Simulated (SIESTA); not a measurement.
# Zn2SeS: equation of state with PBEsol

Zn2SeS:

```xyz
4
Lattice="3.9093 0.0000 0.0000 0.0000 3.9093 0.0000 0.0000 0.0000 5.5221" Properties=species:S:1:pos:R:3 pbc="T T T"
Se    0.0000    0.0000    2.7611
Zn    0.0000    1.9546    1.3084
Zn    1.9546    0.0000    4.2137
S     1.9546    1.9546    0.0000
```

The cell comes from a database or a generator and needn't be the stable form of this composition.

| Quantity | Value |
| --- | --- |
| Program | SIESTA 5.4.2 |
| Task | equation of state |
| Functional | PBEsol |
| Potentials or basis | PseudoDojo 0.4 standard (PBEsol files) |
| Basis | DZP (energy shift 0.003 Ry; two zetas on semicore shells) |
| Grid cutoff | 800 Ry |
| Energy shift | 0.003 Ry |
| k mesh | 7 × 7 × 5 |
| Occupations | fermi-dirac, width 0.05 eV |
| Spin | no spin polarisation |

| Quantity | Value |
| --- | --- |
| Equilibrium volume | 20.95 Å³/atom |
| Bulk modulus at fixed shape and positions | 75 GPa |
| Pressure derivative of the bulk modulus | 4.3 |

Energy against volume, from the lowest point:
```tsv
volume (Å³/atom)	energy (meV/atom)
19.832	15.06
20.254	5.48
20.676	0.64
21.098	0.00
21.520	3.17
21.942	9.86
22.364	19.51
```

All runs of the series together: 5.2 min on 1 thread of Intel(R) Xeon(R) 6975P-C (Granite Rapids) (shared host).

Caveat: short orbitals over semicore shells can move pressures by several GPa; the cell was scaled at fixed shape and fractional positions, which overstates the stiffness of a crystal with free parameters, most of all of layers and chains; the basis of atomic orbitals isn't converged, which shifts pressures, moduli and gaps.
